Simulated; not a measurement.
## SCF settings and convergence: AgO

System: AgO, the coordinates of a database entry, unrelaxed (space group C2/c); the cell holds 4 atoms. Forces or pressure are large there, so the entry is far from the computed equilibrium and may be faulty or of a sample under other conditions. Source: COD entry 2310065; the sample's temperature and pressure aren't taken into account, and it need not be the stable phase.

```yaml
crystal:
  lattice:
    - [2.89500, -1.75000, 0.00000]
    - [2.89500, 1.75000, 0.00000]
    - [-1.65689, 0.00000, 5.25498]
  atoms:
    - { symbol: Ag, position: [0.00000, 0.50000, 0.00000] }
    - { symbol: Ag, position: [0.50000, 0.00000, 0.50000] }
    - { symbol: O, position: [0.96500, 0.03500, 0.25000] }
    - { symbol: O, position: [0.03500, 0.96500, 0.75000] }
```

Site labels below count the atoms in this order, from 1.

These are results of DFT, PBE, PAW, plane waves, scalar-relativistic (development build ahead of 0.2.0), not measurements.

```
Plane-wave cutoff : 420 eV
k-point mesh      : 8×8×5 (Γ-centred)
Occupations       : Fermi–Dirac smearing, 0.05 eV
Spin              : off
```

The starting density is a sum of atomic densities corrected by a trained network, so it is already close to self-consistency.

Machine: 2 threads of Intel(R) Xeon(R) 6975P-C, on a shared host.

Each row changes the named settings. The search for lower states is off throughout, and rows that name a mixer don't switch to direct minimisation unless they say so. “A, then B” is a new run with the settings A changed by B. Counts include iterations that the program adds to test a close or to solve more bands, and some failed runs stop two short of their limit.

| settings | iteration limit | outcome | wall time (s) | result against the default run |
| --- | --- | --- | --- | --- |
| default SCF settings | default | converged in 7 iterations | 1.5 | reference |
| Broyden, β 1.0, history 2, no preconditioner | 60 | converged in 9 iterations | 1.8 | the same free energy |
| 1 band beyond the filled ones | 60 | converged in 7 iterations | 1.7 | the same free energy |
| Fermi–Dirac width 0.0005 eV, no switch to direct minimisation | 60 | converged in 6 iterations | 1.4 | free energy shifted by +2.2 meV/atom, zero-width estimate shifted by -0.1 meV/atom, forces change by up to 0.005 eV/Å |
| linear mixing, β 0.7, no preconditioner | 60 | not converged after 60 iterations | 34 | cycles |
| linear mixing, β 0.7, no preconditioner, then a switch to direct minimisation allowed after 20 iterations, with a limit of 100 | 100 | converged in 28 iterations | 24 | the same free energy |
| linear mixing, β 0.7, no preconditioner, then Kerker preconditioner added | 60 | converged in 12 iterations | 1.7 | the same free energy |
| linear mixing, β 0.7, no preconditioner, then mixing history raised to 8 | 60 | converged in 7 iterations | 1.6 | the same free energy |
| linear mixing, β 0.7, no preconditioner, then iteration limit raised to 200 | 200 | not converged after 200 iterations | 120 | cycles |
| linear mixing, β 0.05, no preconditioner | 60 | not converged after 60 iterations | 5.9 | slow |
| linear mixing, β 0.05, no preconditioner, then β raised to 0.5 | 60 | not converged after 60 iterations | 14 | diverges |
| linear mixing, β 0.05, no preconditioner, then iteration limit raised to 200 | 200 | converged in 92 iterations | 8.5 | the same free energy |
| linear mixing, β 0.05, no preconditioner, then Kerker preconditioner added | 60 | not converged after 60 iterations | 5.6 | slow |
| Methfessel–Paxton smearing, width 0.15 eV | 60 | converged in 7 iterations | 1.4 | free energy shifted by +2.3 meV/atom, zero-width estimate shifted by +0.1 meV/atom, forces change by up to 0.004 eV/Å |
| Broyden, β 0.5, history 8, no preconditioner | 60 | converged in 6 iterations | 1.4 | the same free energy |
| MSR1 mixing, preconditioner none | 60 | converged in 7 iterations | 1.4 | the same free energy |

With the default settings (MSR1 mixing, preconditioner Kerker) the run converges, with no gap on the k-mesh. At the default threshold and band count the same state takes 6 iterations at best (“Broyden, β 0.5, history 8, no preconditioner”) and 92 at worst (“linear mixing, β 0.05, no preconditioner, then iteration limit raised to 200”). 5 of 16 runs gave no result.
